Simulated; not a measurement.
## From InP to AlP

All numbers below come from DFT PBE+D3(BJ), scalar-relativistic, plane waves, PAW. Settings: cutoff 420 eV, Γ-centred meshes spaced at most about 0.3 Å⁻¹ (2π included), Gaussian smearing. No spin polarisation.

Energies over the elements count from the elements' standard structures at the same level, with no fitted energy shifts. The references include black phosphorus.

InP in the zinc blende type (F-43m (No. 216); Materials Project, matches COD) has a = 5.894 Å, 25.59 Å³/atom, shortest distance 2.55 Å (In–P), formation energy -0.198 eV/atom, a gap of 0.62 eV on its mesh:

```
CELL_PARAMETERS angstrom
0.00000 2.94686 2.94686
2.94686 0.00000 2.94686
2.94686 2.94686 0.00000
ATOMIC_POSITIONS crystal
In 0.00000 0.00000 0.00000
P 0.75000 0.75000 0.75000
```

Task: Predict cell, gap and energy of AlP in the same type.

Result: AlP (COD) has a = 5.452 Å, 20.26 Å³/atom, shortest distance 2.36 Å (Al–P), formation energy -0.584 eV/atom, a gap of 1.57 eV on its mesh. The volume per atom changes by -20.8 % and the formation energy by -0.386 eV/atom (from unrounded values). The gap widens by 0.95 eV. The covalent radius goes from 1.42 Å (In) to 1.21 Å (Al), a change of -0.21 Å, and the nearest contact of that site goes from 2.55 Å (In–P) to 2.36 Å (Al–P); the electronegativity goes from 1.78 to 1.61.

```yaml
crystal:
  lattice:
    - [0.00000, 2.72599, 2.72599]
    - [2.72599, 0.00000, 2.72599]
    - [2.72599, 2.72599, 0.00000]
  atoms:
    - { symbol: Al, position: [0.00000, 0.00000, 0.00000] }
    - { symbol: P, position: [0.25000, 0.25000, 0.25000] }
```

Kohn–Sham gaps at this level usually fall short of measured ones. A negative formation energy doesn't yet make a cell stable against other compositions.

Replacing In by Al contracts the lattice, strengthens binding relative to the elements and widens the gap. Because the structure type is unchanged, the -20.8 % in volume directly reflects the shorter bond, which follows the smaller covalent radius of Al closely. The more negative formation energy fits stronger, more polar Al–P bonds, with better overlap and a larger electronegativity difference to P. Aluminium metal is also more cohesive than indium, so the compound's own binding must strengthen by more than the formation energies alone suggest.

The wider gap probably has the same origin. In InP the conduction-band minimum is an antibonding state at Γ with strong cation s character, held low by the deep In 5s level. The higher Al 3s level and the shorter bond push this state up, so far that AlP is known to be an indirect semiconductor with its minimum near X. The increase of 0.95 eV therefore likely compares a direct with an indirect gap and understates the shift at Γ; the two gap values alone don't establish this crossover.
